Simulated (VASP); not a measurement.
Runs of VASP 6.6.1 on MgPd. Symmetry: Pm-3m, No. 221, cubic system. The conventional cell has a = 3.186 Å, b = 3.186 Å, c = 3.186 Å, α = 90.00°, β = 90.00°, γ = 90.00°. Mg (site symmetry m-3m) has 8 Pd at 2.76 Å as nearest neighbours. Around Pd (site symmetry m-3m) lie 8 Mg at 2.76 Å. The cell comes from a database or a generator and needn't be the stable form of this composition.

| task | cell | cutoff (eV) | gap on the mesh (eV) | pressure (GPa) |
| --- | --- | --- | --- | --- |
| single point | Pm-3m, 16.17 Å³/atom | 520 | none | -0.2 |
| relaxation of cell and atoms | relaxed | 600 | none | 0.0 |
| single point | strain along c alone, the other axes held, atoms relaxed: +6.0 % | 520 | none | (a) |
| single point | strain along c alone, the other axes held, atoms relaxed: -4.0 % | 520 | none | 4.1 |

Alike in all rows: level PBE; potentials or basis VASP PAW PBE potentials, release 64 (Mg, Pd); no spin polarisation; k mesh 14 × 14 × 14; smearing gaussian 0.1 eV.

Question: Fill in the values left out.

Answer: (a) -4.8.

A k mesh can miss the band edges, and the runs leave out spin-orbit coupling on Pd.

A gap of «none» marks a metal or a gap under the smearing width.

Wall time of the runs with 2 atoms in the input: PBE single point (3 runs), 11 to 33 s each; PBE cell relaxation, 35 s. They ran on one MPI rank of Intel Xeon Platinum 8559C (Emerald Rapids). Launch command: `mpirun -np 1 vasp_std > vasp.out`. The times give a sense of scale, and aren't a controlled comparison. The hosts were shared with other jobs.
